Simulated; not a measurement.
The following input was run with an electronic-structure code.

```yaml
crystal:
  lattice:
    - [4.3239657666, 0.0, 0.0]
    - [-2.1619828833, 3.7446641989, 0.0]
    - [0.0, 0.0, 6.41454744]
  atoms:
    - { symbol: Li, position: [0.0, 0.0, 0.2378243151] }
    - { symbol: Li, position: [0.0, 0.0, 0.7378243151] }
    - { symbol: Ga, position: [0.3333333333, 0.6666666667, 0.0709514841] }
    - { symbol: Ga, position: [0.6666666667, 0.3333333333, 0.5709514841] }
    - { symbol: Ge, position: [0.3333333333, 0.6666666667, 0.4412242008] }
    - { symbol: Ge, position: [0.6666666667, 0.3333333333, 0.9412242008] }
basis:
  ecutwfc: 420
kpoints:
  mp_grid: { grid: [12, 12, 6] }
hamiltonian:
  xc: pbe
scf:
  occupations: { method: gaussian, width: 0.1 }
output:
  forces: true
  stress: true
  eigenvalues: true
```

It can be run as
```bash
dft run input.yaml --threads 1 --pin off --backend cpu --events-out ev --progress --plain --runs-dir out  # memory cap (--max-ram) not shown
```

Level of theory: DFT PBE, scalar-relativistic, plane waves, PAW.

Abridged output (iterations and final results):

```
SCF iter   1: F=—  HF=-16566.638905 eV  |F-HF|=—  |Δ(HF+E_count)|=         —  Δρ=1.45e-3  dr2=3.75e-3  ethr=1.77e-3  ⟨swp⟩=6.0  Hψ=10389  notcnv=0
SCF iter   2: F=—  HF=-16566.636294 eV  |F-HF|=—  |Δ(HF+E_count)|=   2.61e-3  Δρ=1.15e-3  dr2=2.29e-3  ethr=6.25e-6  ⟨swp⟩=2.6  Hψ=4988  notcnv=0
SCF iter   3: F=—  HF=-16566.636136 eV  |F-HF|=—  |Δ(HF+E_count)|=   1.57e-4  Δρ=6.58e-4  dr2=4.31e-4  ethr=3.82e-6  ⟨swp⟩=2.0  Hψ=4765  notcnv=0
SCF iter   4: F=—  HF=-16566.635726 eV  |F-HF|=—  |Δ(HF+E_count)|=   4.11e-4  Δρ=3.59e-4  dr2=7.55e-5  ethr=7.18e-7  ⟨swp⟩=2.0  Hψ=4762  notcnv=0  defer=4
SCF iter   5: F=—  HF=-16566.635706 eV  |F-HF|=—  |Δ(HF+E_count)|=   1.95e-5  Δρ=1.11e-4  dr2=1.55e-5  ethr=1.26e-7  ⟨swp⟩=2.0  Hψ=4693  notcnv=0  defer=4
SCF iter   6: F=—  HF=-16566.635704 eV  |F-HF|=—  |Δ(HF+E_count)|=   2.25e-6  Δρ=6.83e-5  dr2=4.94e-6  ethr=2.58e-8  ⟨swp⟩=2.0  Hψ=4765  notcnv=0  defer=4
SCF iter   7: F=—  HF=-16566.635700 eV  |F-HF|=—  |Δ(HF+E_count)|=   4.03e-6  Δρ=2.33e-5  dr2=3.40e-7  ethr=8.24e-9  ⟨swp⟩=2.0  Hψ=4765  notcnv=0  defer=4
SCF iter   8: F=-16566.635700 eV  HF=-16566.635700 eV  |F-HF|=3.85e-8  |Δ(HF+E_count)|=   1.93e-7  Δρ=7.78e-6  dr2=3.60e-8  ethr=1.67e-10  ⟨swp⟩=7.5  Hψ=10616  notcnv=0
SCF 1 converged in 8 iterations: F = -16566.635700 eV  dr2 = 3.60e-8
SCF converged after 8 iterations
Free energy (F): -16566.635700 eV
Harris-Foulkes:  -16566.635700 eV  (|F-HF|=3.85e-8)
Internal energy: -16566.632344 eV  (E = F + TS)
E sigma→0 (E₀):  -16566.634022 eV
Entropy (-TS):   -0.003356 eV (-0.559 meV/atom)
Fermi energy:    8.461819 eV
--- Per-component energies (eV) ---
  E_band       = -558.384651
  E_kinetic    = 499.481066
  E_local      = -9153.763829  (includes V_loc(G=0)·N_el)
  E_nonlocal   = 1615.897534
  E_hartree    = 4110.928783
  E_xc         = -312.558054
  E_vxc        = -275.189330  (∫ρ·V_xc dr)
  E_paw        = -8055.214864  (= ΣΔE_a)
  E_vpaw       = -1466.683959  (= ΣTr[D̂ρ^β])
  E_aug_tail   = 0.000406  (compensation charges beyond the density's cutoff)
  E_ewald      = -5271.403385
  E_smearing   = -0.003356  (= −TS)
--- Forces (eV/Å), atoms counted from 1 ---
  atom   1  Li     0.00000000     0.00000000     0.10062069
  atom   2  Li     0.00000000     0.00000000     0.10062069
  atom   3  Ga     0.00000000     0.00000000    -1.32974478
  atom   4  Ga     0.00000000     0.00000000    -1.32974478
  atom   5  Ge     0.00000000     0.00000000     1.22912997
  atom   6  Ge     0.00000000     0.00000000     1.22912997
--- Stress (GPa, compression-positive) ---
       -2.240472       0.000000       0.000000
        0.000000      -2.240472       0.000000
        0.000000       0.000000      11.527286
  P = ⅓ Tr σ = 2.3488 GPa (23.488 kbar)
--- Band table (eV; the first three rows and the last of 76) ---
  k-point 0: bands = ["-38.8011", "-38.7975", "-16.1138", "-16.1131", "-16.1005", "-16.1005", "-16.0988", "-16.0988", "-16.0879", "-16.0879", "-16.0848", "-16.0848", "-6.8468", "-6.8113", "-6.7973", "-6.7973", "-6.7822", "-6.7822", "-6.7524", "-6.7524", "-6.7426", "-6.7426", "-3.1290", "-0.6709", "1.5235", "6.8800", "6.8800", "7.9230", "8.5972", "8.5972", "8.6570", "8.8945", "9.5891", "9.5891", "12.3053", "12.4705"]
  k-point 1: bands = ["-38.8009", "-38.7977", "-16.1138", "-16.1131", "-16.1004", "-16.1004", "-16.0989", "-16.0989", "-16.0876", "-16.0876", "-16.0850", "-16.0850", "-6.8443", "-6.8134", "-6.7967", "-6.7967", "-6.7837", "-6.7837", "-6.7513", "-6.7513", "-6.7428", "-6.7428", "-3.0379", "-1.0575", "2.0693", "6.9659", "6.9659", "7.3995", "8.0396", "8.4449", "8.4449", "9.6505", "9.6505", "9.8229", "11.8408", "11.8408"]
  k-point 2: bands = ["-38.8002", "-38.7984", "-16.1136", "-16.1132", "-16.1001", "-16.1001", "-16.0992", "-16.0992", "-16.0871", "-16.0871", "-16.0855", "-16.0855", "-6.8374", "-6.8195", "-6.7948", "-6.7948", "-6.7874", "-6.7874", "-6.7488", "-6.7488", "-6.7438", "-6.7438", "-2.7663", "-1.7245", "3.2041", "5.9715", "7.2154", "7.2154", "8.0543", "8.0543", "8.3906", "9.6739", "9.8991", "9.8991", "11.0236", "11.0236"]
  k-point 75: bands = ["-38.7991", "-38.7991", "-16.1122", "-16.1122", "-16.0992", "-16.0992", "-16.0989", "-16.0989", "-16.0859", "-16.0859", "-16.0858", "-16.0858", "-6.8344", "-6.8344", "-6.7813", "-6.7813", "-6.7780", "-6.7780", "-6.7499", "-6.7499", "-6.7493", "-6.7493", "-0.7355", "-0.7355", "1.6286", "1.6286", "4.3518", "4.3518", "7.2857", "7.2857", "9.6112", "9.6112", "12.1455", "12.1455", "12.9523", "12.9523"]
```

The run converged.

Run time: the PBE single point behind this (6 atoms in its input) needed 36 s of wall time on one thread (processor not recorded). The program was a development build.
